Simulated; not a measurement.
**Stress against strain in NaScSe$_{2}$**

```xyz
4
Lattice="1.9595 1.1313 6.9027 -1.9595 1.1313 6.9027 0.0000 -2.2627 6.9027" Properties=species:S:1:pos:R:3 pbc="T T T"
Na    0.0000    0.0000    0.0000
Sc    0.0000    0.0000   10.3540
Se    0.0000    0.0000    4.9612
Se    0.0000    0.0000   15.7468
```

Atom numbers follow the list: Na1, Sc2, Se3, Se4.

The cell is COD entry 7062019, as deposited and not checked against the literature; nothing was relaxed.

Computed with DFT, PBEsol, all-electron LAPW, scalar-relativistic.

The runs use a Γ-centred 7×7×7 k mesh, Fermi–Dirac smearing of 0.02 eV, basis error target 1 meV/atom, no spin polarisation.

The strain is applied along the Cartesian axes of the cell as listed (γ is the engineering shear, twice εxy = εyz = εzx). Fractional coordinates are held (clamped ions).

σ is the change of stress from the unstrained cell, whose pressure is -1.30 GPa (positive in compression); in σ tension is positive, so slopes are stress–strain coefficients at that pressure.

Only quantities that a quadratic follows smoothly over the whole series are listed; rougher ones are left out.

```csv
γ,σxy (GPa),σyz (GPa)
-0.0200,-0.94,-0.83
-0.0100,-0.46,-0.41
0.0000,0.00,0.00
0.0200,0.85,0.77
```

Question: Fit the series and read off the stiffness at zero strain.

Answer: Least-squares fits y = p0 + p1 x + p2 x² to the rows give σxy (GPa): p1 = 44.8, p2 = -110; σyz (GPa): p1 = 40, p2 = -73.

Question: One run, at γ = 0.0100, is withheld. Predict its row.

Answer: The fits give 0.44, 0.39; the run gave 0.44, 0.39.

Time and hardware: 5 timed runs behind this (inputs of 4 atoms) took 32 s to 2.8 min of wall time each (median 99 s), on one thread of Intel Xeon 6975P-C (Granite Rapids) or Intel Xeon Platinum 8488C (Sapphire Rapids). Launch command: `dft run input.yaml --threads 1 --pin off --max-ram 4096MiB --backend cpu --events-out ev --progress --plain --runs-dir out`. The hosts were shared, so the times are rough. The program was a development build.
